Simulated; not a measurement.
input.yaml:

```yaml
crystal:
  lattice:
    - [5.9030735729, -1.6719992195, -0.0159985251]
    - [5.9030735729, 1.6719992195, -0.0159985251]
    - [-2.2611776341, 0.0, 5.2725838163]
  atoms:
    - { symbol: Gd, position: [0.3913067755, 0.3913067755, 0.1795288036], spin: 7.54 }
    - { symbol: Gd, position: [0.6086932245, 0.6086932245, 0.8204711964], spin: 7.54 }
    - { symbol: Mo, position: [0.1584100241, 0.1584100241, 0.3246211956] }
    - { symbol: Mo, position: [0.8415899759, 0.8415899759, 0.6753788044] }
    - { symbol: C, position: [0.2496817033, 0.2496817033, 0.7309917475] }
    - { symbol: C, position: [0.7503182967, 0.7503182967, 0.2690082525] }
    - { symbol: C, position: [0.0, 0.0, 0.0] }
basis:
  ecutwfc: 420
  ecutrho_ratio: 4
kpoints:
  mp_grid: { grid: [10, 10, 6] }
hamiltonian:
  xc: pbe
scf:
  occupations: { method: gaussian, width: 0.05 }
output:
  forces: true
  stress: true
  eigenvalues: true
  populations: true
magnetization:
  spin_polarized: true
relax:
  f_tol: 0.01
  max_steps: 40
  cell: { stress_tol: 0.1, fix: [volume] }
```

Launched as:
```sh
dft run input.yaml --threads 4 --pin off --max-ram 8192MiB --backend cpu --events-out ev --progress --plain --runs-dir out
```

The chain of runs began from a measured cell (COD), expanded in volume.

Question: Before reading the output: what should come out?

Answer: Energy lowered by 0.7 meV/atom, pressure 3.1 GPa, gap on the mesh zero (metallic), site spin moments Gd 6.85 μB (PBE, scalar-relativistic).

Question: About how long does the run take on 4 threads of Intel(R) Xeon(R) Platinum 8559C (Emerald Rapids) (shared host), and how much memory does it need?

Answer: About 120 s, with a peak of 1.7 GiB.

Output, machine lines left out:

```
Gd: projections on atomic orbitals take those of the free atom [Kr 4d10] 4f7 5s2 5p6 5d1 6s2, of charge +0.00 (hamiltonian.pseudopotentials.projection_atoms); the dataset's partial waves leave at most 2.5e-4 of an orbital's norm unspanned inside its sphere
Pseudopotentials: kind: paw
Pseudopotential: Gd, paw, valence charge 18, recommended cutoff 420 eV (normal), Gd.paw
Pseudopotential: Mo, paw, valence charge 14, recommended cutoff 420 eV (normal), Mo.paw
Pseudopotential: C, paw, valence charge 4, recommended cutoff 420 eV (normal), C.paw
Crystal: 7 atoms, lattice volume = 103.959 Å³
Basis set: ecut = 420 eV, 2041 PW (Γ), exchange–correlation on 90×90×80 points (8 copies of the dense FFT grid, shifted against one another)
Bands: 55, of which v1, the nominal top of the filled ones, is band 38 counted from 1 (37 counted from 0)
Symmetry: 4 space group operations
Space group: C2/m (ITA 12), of the structure as read, at distance tolerance 4.7e-5 Å
Magnetic group: BNS 12.58 (UNI 65), of the structure as read, at distance tolerance 4.7e-5 Å
k-points: 172 of 600
Initial density: superposition of atomic densities (chi_scale 0.1, normalization cell, long waves kept (reshape's long-wave potential 0.03 eV rms))
Starting moments: Σ|m| = 15.08 μB on 2 of 7 sites
Initial wavefunctions: pseudopotential atomic-orbital guess
Functional: x = pbe(κ = 0.804, μ = 0.21951), c = pbe(β = 0.06672)
```

```
SCF iter   1: F=—  HF=-29347.666712 eV  |F-HF|=—  |Δ(HF+E_count)|=         —  Δρ=9.70e-2 (↑9.53e-2 ↓9.70e-2)  dr2=9.41e1  dr2_m=1.12e-1  M=14.015 μB ∫|m|=14.237 μB  β_m=0.30  ethr=3.10e-3  ⟨swp⟩=6.1  Hψ=63696  notcnv=0  defer=38
Mixer restart at iter 1: flushing history
SCF iter   2: F=—  HF=-29335.251605 eV  |F-HF|=—  |Δ(HF+E_count)|=    1.24e1  Δρ=5.25e-2 (↑5.07e-2 ↓5.25e-2)  dr2=2.85e1  dr2_m=8.40e-2  M=13.876 μB ∫|m|=14.214 μB  β_m=0.46  ethr=3.10e-3  ⟨swp⟩=3.1  Hψ=42831  notcnv=0  defer=1864
SCF iter   3: F=—  HF=-29331.244721 eV  |F-HF|=—  |Δ(HF+E_count)|=    4.01e0  Δρ=2.23e-2 (↑1.94e-2 ↓2.23e-2)  dr2=1.64e0  dr2_m=8.71e-2  M=13.833 μB ∫|m|=14.199 μB  β_m=0.57  ethr=3.10e-3  ⟨swp⟩=3.9  Hψ=46435  notcnv=0  defer=1902
SCF iter   4: F=—  HF=-29331.266760 eV  |F-HF|=—  |Δ(HF+E_count)|=   2.20e-2  Δρ=1.34e-2 (↑6.80e-3 ↓1.34e-2)  dr2=5.53e-1  dr2_m=3.27e-2  M=13.918 μB ∫|m|=14.283 μB  β_m=0.66  ethr=2.16e-3  ⟨swp⟩=2.9  Hψ=33573  notcnv=0  defer=1721
SCF iter   5: F=—  HF=-29331.497726 eV  |F-HF|=—  |Δ(HF+E_count)|=   2.31e-1  Δρ=5.89e-3 (↑4.17e-3 ↓5.89e-3)  dr2=8.28e-2  dr2_m=1.31e-2  M=13.983 μB ∫|m|=14.383 μB  β_m=0.78  ethr=7.28e-4  ⟨swp⟩=2.9  Hψ=35968  notcnv=0  defer=1723
SCF iter   6: F=—  HF=-29331.529086 eV  |F-HF|=—  |Δ(HF+E_count)|=   3.14e-2  Δρ=3.32e-3 (↑2.89e-3 ↓3.32e-3)  dr2=9.13e-2  dr2_m=1.04e-4  M=13.998 μB ∫|m|=14.449 μB  β_m=0.74  ethr=1.09e-4  ⟨swp⟩=2.9  Hψ=38616  notcnv=0  defer=1729
SCF iter   7: F=—  HF=-29331.517811 eV  |F-HF|=—  |Δ(HF+E_count)|=   1.13e-2  Δρ=9.98e-4 (↑7.83e-4 ↓9.98e-4)  dr2=7.63e-3  dr2_m=1.78e-5  M=14.002 μB ∫|m|=14.455 μB  β_m=0.87  ethr=1.09e-4  ⟨swp⟩=2.0  Hψ=23708  notcnv=0  defer=1730
SCF iter   8: F=—  HF=-29331.516945 eV  |F-HF|=—  |Δ(HF+E_count)|=   8.66e-4  Δρ=1.83e-4 (↑1.83e-4 ↓1.49e-4)  dr2=1.55e-4  dr2_m=1.52e-6  M=14.003 μB ∫|m|=14.457 μB  β_m=0.93  ethr=1.00e-5  ⟨swp⟩=2.5  Hψ=27995  notcnv=0  defer=1730
SCF iter   9: F=—  HF=-29331.516936 eV  |F-HF|=—  |Δ(HF+E_count)|=   8.40e-6  Δρ=1.05e-4 (↑1.05e-4 ↓9.02e-5)  dr2=8.02e-5  dr2_m=2.52e-7  M=14.002 μB ∫|m|=14.457 μB  β_m=0.87  ethr=2.05e-7  ⟨swp⟩=2.0  Hψ=31248  notcnv=0  defer=1725
...
SCF 1 converged in 12 iterations: F = -29331.516892 eV  dr2 = 5.64e-8
SCF 2 converged in 10 iterations: F = -29331.499776 eV  dr2 = 1.59e-8
SCF 3 converged in 14 iterations: F = -29331.521478 eV  dr2 = 1.18e-12
SCF 4 converged in 7 iterations: F = -29331.521889 eV  dr2 = 2.75e-8
SCF 5 converged in 6 iterations: F = -29331.521906 eV  dr2 = 1.91e-8
SCF 6 converged in 5 iterations: F = -29331.521927 eV  dr2 = 6.34e-9
...
SCF iter   3: F=—  HF=-29331.521929 eV  |F-HF|=—  |Δ(HF+E_count)|=   1.44e-7  Δρ=7.60e-7 (↑7.60e-7 ↓7.47e-7)  dr2=1.50e-9  dr2_m=1.74e-11  M=14.010 μB ∫|m|=14.462 μB  β_m=0.61  ethr=8.18e-12  ⟨swp⟩=2.0  Hψ=26652  notcnv=0
SCF iter   4: F=—  HF=-29331.521929 eV  |F-HF|=—  |Δ(HF+E_count)|=   2.96e-9  Δρ=3.06e-7 (↑2.76e-7 ↓3.06e-7)  dr2=3.01e-10  dr2_m=2.94e-12  M=14.010 μB ∫|m|=14.462 μB  β_m=0.74  ethr=1.98e-12  ⟨swp⟩=2.4  Hψ=27250  notcnv=0
SCF iter   5: F=-29331.521929 eV  HF=-29331.521929 eV  |F-HF|=2.55e-11  |Δ(HF+E_count)|=  6.37e-10  Δρ=1.45e-7 (↑1.20e-7 ↓1.45e-7)  dr2=8.48e-11  dr2_m=7.45e-13  M=14.010 μB ∫|m|=14.462 μB  ethr=1.00e-12  ⟨swp⟩=4.9  Hψ=59277  notcnv=0
SCF 7 converged in 5 iterations: F = -29331.521929 eV  dr2 = 8.48e-11
```

```
SCF converged after 5 iterations
Magnetization: 14.0096 μB (45.0048 up, 30.9952 down)
Absolute magnetization: 14.4626 μB (∫|ρ↑−ρ↓|, with the PAW one-centre terms)
Per-site moments (μB) at R_I (Å): [(6.84634, 1.01294), (6.84634, 1.01294), (-0.03631, 0.84710), (-0.03631, 0.84710), (-0.02664, 0.86303), (-0.02664, 0.86303), (-0.03738, 0.84710)]
Free energy (F): -29331.521929 eV
E sigma→0 (E₀):  -29331.520728 eV
Entropy (-TS):   -0.002403 eV (-0.343 meV/atom)
Fermi energy:    15.833685 eV
--- Per-component energies (eV) ---
  E_band       = -52.528165
  E_kinetic    = 1960.318157
  E_local      = -5824.786577  (includes V_loc(G=0)·N_el)
  E_nonlocal   = 936.097556
  E_hartree    = 2267.163220
  E_xc         = -983.146043
  E_vxc        = -1149.776658  (∫ρ·V_xc dr)
  E_paw        = -19593.621741  (= ΣΔE_a)
  E_vpaw       = -508.706965  (= ΣTr[D̂ρ^β])
  E_aug_tail   = 0.000074  (compensation charges beyond the density's cutoff)
  E_ewald      = -8093.544172
  E_smearing   = -0.002403  (= −TS)
--- Forces (eV/Å), atoms counted from 1 ---
  atom   1  Gd     0.00033535     0.00000000    -0.00003301
  atom   2  Gd    -0.00033535     0.00000000     0.00003301
  atom   3  Mo    -0.00066220     0.00000000    -0.00017802
  atom   4  Mo     0.00066220     0.00000000     0.00017802
  atom   5  C      0.00041411     0.00000000     0.00001617
  atom   6  C     -0.00041411     0.00000000    -0.00001617
  atom   7  C      0.00000000     0.00000000     0.00000000
--- Stress (GPa, compression-positive) ---
        3.070241       0.000000       0.006357
        0.000000       3.061424       0.000000
        0.006357       0.000000       3.071316
  P = ⅓ Tr σ = 3.0677 GPa (30.677 kbar)
--- Band table (eV; the first three rows and the last of 344) ---
  k-point 0 ↑: bands = ["-45.0600", "-44.9854", "-28.2525", "-28.2085", "-19.4563", "-19.2108", "-19.1528", "-19.0394", "-19.0211", "-18.9906", "-6.0638", "-5.8704", "-5.7795", "-5.5154", "-5.3748", "-5.3470", "4.4133", "5.6214", "6.7046", "10.4434", "11.1231", "11.7819", "11.8101", "11.9591", "11.9947", "12.0616", "12.1456", "12.1474", "12.1728", "12.1946", "12.2240", "12.2282", "12.2318", "12.2508", "12.2521", "12.2701", "12.5351", "12.6762", "12.8503", "13.4120", "14.1749", "14.4328", "14.8254", "15.1499", "15.2170", "16.0194", "16.7237", "17.4829", "18.0655", "18.3686", "18.8030", "19.2215", "19.8833", "20.3000", "20.4338"]
  k-point 1 ↑: bands = ["-45.0600", "-44.9855", "-28.2501", "-28.2111", "-19.4543", "-19.2110", "-19.1523", "-19.0393", "-19.0208", "-18.9924", "-6.0429", "-5.8776", "-5.7819", "-5.5387", "-5.3819", "-5.3405", "4.5529", "5.6013", "6.5874", "10.5256", "11.0182", "11.8166", "11.8318", "11.9266", "12.0027", "12.0771", "12.1464", "12.1596", "12.1907", "12.2090", "12.2273", "12.2305", "12.2381", "12.2515", "12.2724", "12.2789", "12.5804", "12.6989", "13.0180", "13.2745", "13.7286", "14.2404", "14.7996", "15.2376", "15.4702", "16.1311", "16.5994", "17.5988", "18.0349", "18.5995", "18.7988", "19.0380", "19.8475", "20.3330", "20.3797"]
  k-point 2 ↑: bands = ["-45.0599", "-44.9855", "-28.2439", "-28.2177", "-19.4501", "-19.2115", "-19.1513", "-19.0391", "-19.0203", "-18.9960", "-5.9976", "-5.8919", "-5.7823", "-5.5932", "-5.3918", "-5.3318", "4.9116", "5.5468", "6.2768", "10.8155", "11.0665", "11.7452", "11.8089", "11.8930", "11.8979", "12.0852", "12.1432", "12.1766", "12.1818", "12.1878", "12.2244", "12.2331", "12.2410", "12.2623", "12.2846", "12.3266", "12.6546", "12.7429", "12.7464", "13.1876", "13.5348", "14.0073", "14.7738", "15.3260", "16.0959", "16.2000", "16.4206", "17.7145", "17.7184", "18.6687", "18.8020", "18.9691", "19.7671", "20.1574", "20.7324"]
  k-point 171 ↓: bands = ["-45.0975", "-45.0230", "-25.2072", "-25.1621", "-19.4819", "-19.2471", "-19.2066", "-19.0988", "-19.0574", "-19.0208", "-3.9959", "-3.8839", "-3.5677", "-3.2736", "-3.1311", "-3.0519", "5.4012", "5.6692", "6.0838", "10.8021", "11.5325", "12.0269", "12.1534", "12.2826", "12.4790", "12.7825", "13.7196", "14.2059", "15.1687", "15.2482", "15.3466", "15.4141", "16.6982", "16.7625", "17.2559", "17.2854", "17.3639", "17.3963", "17.3974", "17.4134", "17.4478", "17.4516", "17.4533", "17.5055", "17.5581", "17.6628", "17.8238", "18.1765", "19.1082", "19.4846", "19.7851", "20.1972", "20.5891", "20.7031", "20.8806"]
--- Relaxed structure (6 steps of the walk, 5 accepted, 1 SCFs on fresh bases) ---
  F+E_penalty+E_count = -29331.52192900 eV   max|allowed force component| = 6.622e-4 eV/Å   (the final SCF, on the basis selected at the relaxed cell)
  cell:  # Å, volume = 103.9591 Å³
    - [5.90708, -1.67014, -0.00222]
    - [5.90708, 1.67014, -0.00222]
    - [-2.25041, 0.00000, 5.26959]
  atoms:
    - { symbol: Gd, position: [0.39172, 0.39172, 0.18143] }
    - { symbol: Gd, position: [0.60828, 0.60828, 0.81857] }
    - { symbol: Mo, position: [0.15774, 0.15774, 0.32537] }
    - { symbol: Mo, position: [0.84226, 0.84226, 0.67463] }
    - { symbol: C, position: [0.24989, 0.24989, 0.73278] }
    - { symbol: C, position: [0.75011, 0.75011, 0.26722] }
    - { symbol: C, position: [0.00000, 0.00000, 0.00000] }
--- Löwdin populations: 7 sites ---
  site symbol       q [e]    m [muB]
     0     Gd     17.6391     7.1101
     1     Gd     17.6391     7.1101
     2     Mo     13.4222    -0.0493
     3     Mo     13.4222    -0.0493
     4      C      4.5558    -0.0308
     5      C      4.5558    -0.0308
     6      C      4.5765    -0.0513
```

Without a U the 4f levels of Gd lie too near the Fermi level, so their share of the states there, and what hangs on it, is overstated. These numbers lack spin–orbit coupling. Site moments are of spin, integrated over atomic spheres.
